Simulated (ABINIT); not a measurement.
A calculation with ABINIT 10.8.3 (patched build) of TiRh (native input, structure from a POSCAR):

Contents of run.abi:

```
pp_dirpath "./"
pseudos "Rh.GGA_PBE-JTH.xml, Ti.GGA_PBE-JTH.xml"

structure "poscar:POSCAR"
natom 2

ecut 16.0
pawecutdg 32.0

kptopt 1
ngkpt 9 9 9
nshiftk 1
shiftk 0.0 0.0 0.0

ixc 11

nband 19
occopt 3
tsmear 0.05 eV

nstep 100
tolvrs 1.0e-9

iomode 3
prtwf 0
prtden 0
prteig 0
prtebands 0
enunit 1
```

The input POSCAR:

```
TiRh
1.0
    3.1152020000      0.0000000000      0.0000000000
    0.0000000000      3.1152020000      0.0000000000
    0.0000000000      0.0000000000      3.1152020000
Rh Ti
1 1
Direct
    0.0000000000      0.0000000000      0.0000000000  Rh
    0.5000000000      0.5000000000      0.5000000000  Ti
```

Potentials or basis: JTH PAW PBE v2.0.

Command:

```sh
$ abinit run.abi > log 2>&1
```

The cell comes from a database or a generator and needn't be the stable form of this composition.

Problem. Write the same calculation in another form: ASE script, Cartesian positions.

Solution. As run:

File run.py:

```python
import json, os
import numpy as np
from ase.units import GPa
from ase.calculators.abinit import Abinit, AbinitProfile
from ase.io import read

atoms = read('TiRh.xyz')

profile = AbinitProfile(command='abinit', pp_paths=[os.path.abspath('pseudos')])
params = dict(
    pps='pawxml', xc='PBE',
    ecut=435.3822,
    pawecutdg=870.7644,
    kptopt=1,
    ngkpt=[9, 9, 9],
    nshiftk=1,
    shiftk=[0.0, 0.0, 0.0],
    ixc=11,
    nband=19,
    occopt=3,
    tsmear=0.05,
    nstep=100,
    tolvrs=1e-09,
    prtwf=0,
    prtden=0,
)

atoms.calc = Abinit(profile=profile, directory='run', **params)
energy = atoms.get_potential_energy()
forces = atoms.get_forces()
stress = atoms.get_stress()
print(f'energy {energy:.6f} eV')
print('forces (eV/A)')
print(np.round(forces, 5))
print('stress (GPa, Voigt, tension positive)', np.round(stress / GPa, 4))
json.dump(dict(energy=energy, forces=forces.tolist(), stress=stress.tolist(), cell=atoms.cell.tolist(), frac=atoms.get_scaled_positions(wrap=False).tolist()), open('results.json', 'w'))
```

Contents of TiRh.xyz:

```xyz
2
Lattice="3.1152020000 0.0000000000 0.0000000000 0.0000000000 3.1152020000 0.0000000000 0.0000000000 0.0000000000 3.1152020000" Properties=species:S:1:pos:R:3 pbc="T T T"
Rh     0.0000000000      0.0000000000      0.0000000000
Ti     1.5576010000      1.5576010000      1.5576010000
```

Potentials or basis: JTH PAW PBE v2.0.

The run is started by

```sh
$ python run.py
```

Both were run:

|  | native input, structure from a POSCAR | ASE script, Cartesian positions |
| --- | --- | --- |
| Pressure | -0.9 GPa | -0.9 GPa |
| Band gap on the k mesh | none (metal or under the smearing width) | none (metal or under the smearing width) |
| Valence electrons inside the program's atomic spheres | Rh 14.94; Ti 10.16 | Rh 14.94; Ti 10.16 |

Keys that steer only the numerical path or the files written may differ.

Run times: of two timed runs behind this (PBE single point; inputs of 2 atoms), the shorter took 31 s of wall time and the longer 32 s, on one thread of Arm Neoverse V1. The hosts were shared with other jobs.
